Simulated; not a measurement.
A relaxation computed with an electronic-structure code, from input to last step.

```yaml
crystal:
  lattice:
    - [4.8437399714, 0.0, 0.0]
    - [0.0, 4.8437399714, 0.0]
    - [0.0, 0.0, 4.8437399714]
  atoms:
    - { symbol: Ca, position: [0.0, 0.5, 0.5] }
    - { symbol: Ca, position: [0.5, 0.0, 0.5] }
    - { symbol: Ca, position: [0.5, 0.5, 0.0] }
    - { symbol: Sn, position: [0.0, 0.0, 0.0] }
    - { symbol: O, position: [0.5, 0.5, 0.5] }
basis:
  ecutwfc: 420
kpoints:
  mp_grid: { grid: [8, 8, 8] }
hamiltonian:
  xc: pbesol
scf:
  occupations: { method: gaussian, width: 0.1 }
output:
  forces: true
  stress: true
  eigenvalues: true
relax:
  adjacent_minimum: "off"
  f_tol: 0.005
  max_steps: 50
  cell: { stress_tol: 0.05 }
```

```bash
dft run input.yaml --threads 2 --pin off --max-ram 5120MiB --backend cpu --events-out ev --progress --plain --runs-dir out
```

Theory: DFT PBEsol, scalar-relativistic, plane waves, PAW.

Of 5 frames 5 are shown, positions in Å and forces in eV/Å; the SCF threshold varies from step to step. Steps run on the plane waves of an earlier cell, with a Pulay correction in the pressure. The basis is chosen afresh for the last frame, the zero of the energies, and at times for earlier ones too; energy and pressure step there, also at an unchanged geometry.

```xyz
5
Lattice="4.8437 0.0000 0.0000 0.0000 4.8437 0.0000 0.0000 0.0000 4.8437" Properties=species:S:1:pos:R:3:forces:R:3 pbc="T T T" step=1 free_energy_over_end_meV_per_atom=7.34 pressure_GPa=-2.36
Ca    0.0000    2.4219    2.4219    0.0000    0.0000    0.0000
Ca    2.4219    0.0000    2.4219    0.0000    0.0000    0.0000
Ca    2.4219    2.4219    0.0000    0.0000    0.0000    0.0000
Sn    0.0000    0.0000    0.0000    0.0000    0.0000    0.0000
O     2.4219    2.4219    2.4219    0.0000    0.0000    0.0000
5
Lattice="4.7512 0.0000 0.0000 0.0000 4.7512 0.0000 0.0000 0.0000 4.7512" Properties=species:S:1:pos:R:3:forces:R:3 pbc="T T T" step=2 free_energy_over_end_meV_per_atom=0.17 pressure_GPa=0.97
Ca    0.0000    2.3756    2.3756    0.0000    0.0000    0.0000
Ca    2.3756    0.0000    2.3756    0.0000    0.0000    0.0000
Ca    2.3756    2.3756    0.0000    0.0000    0.0000    0.0000
Sn    0.0000    0.0000    0.0000    0.0000    0.0000    0.0000
O     2.3756    2.3756    2.3756    0.0000    0.0000    0.0000
5
Lattice="4.7774 0.0000 0.0000 0.0000 4.7774 0.0000 0.0000 0.0000 4.7774" Properties=species:S:1:pos:R:3:forces:R:3 pbc="T T T" step=3 free_energy_over_end_meV_per_atom=-0.54 pressure_GPa=-0.06
Ca    0.0000    2.3887    2.3887    0.0000    0.0000    0.0000
Ca    2.3887    0.0000    2.3887    0.0000    0.0000    0.0000
Ca    2.3887    2.3887    0.0000    0.0000    0.0000    0.0000
Sn    0.0000    0.0000    0.0000    0.0000    0.0000    0.0000
O     2.3887    2.3887    2.3887    0.0000    0.0000    0.0000
5
Lattice="4.7758 0.0000 0.0000 0.0000 4.7758 0.0000 0.0000 0.0000 4.7758" Properties=species:S:1:pos:R:3:forces:R:3 pbc="T T T" step=4 free_energy_over_end_meV_per_atom=-0.56 pressure_GPa=0.00
Ca    0.0000    2.3879    2.3879    0.0000    0.0000    0.0000
Ca    2.3879    0.0000    2.3879    0.0000    0.0000    0.0000
Ca    2.3879    2.3879    0.0000    0.0000    0.0000    0.0000
Sn    0.0000    0.0000    0.0000    0.0000    0.0000    0.0000
O     2.3879    2.3879    2.3879    0.0000    0.0000    0.0000
5
Lattice="4.7758 0.0000 0.0000 0.0000 4.7758 0.0000 0.0000 0.0000 4.7758" Properties=species:S:1:pos:R:3:forces:R:3 pbc="T T T" step=5 free_energy_over_end_meV_per_atom=0.00 pressure_GPa=-0.05
Ca    0.0000    2.3879    2.3879    0.0000    0.0000    0.0000
Ca    2.3879    0.0000    2.3879    0.0000    0.0000    0.0000
Ca    2.3879    2.3879    0.0000    0.0000    0.0000    0.0000
Sn    0.0000    0.0000    0.0000    0.0000    0.0000    0.0000
O     2.3879    2.3879    2.3879    0.0000    0.0000    0.0000
```

The run took 16 s on 2 threads of Arm Neoverse V2, on a shared host, peak memory 0.43 GiB.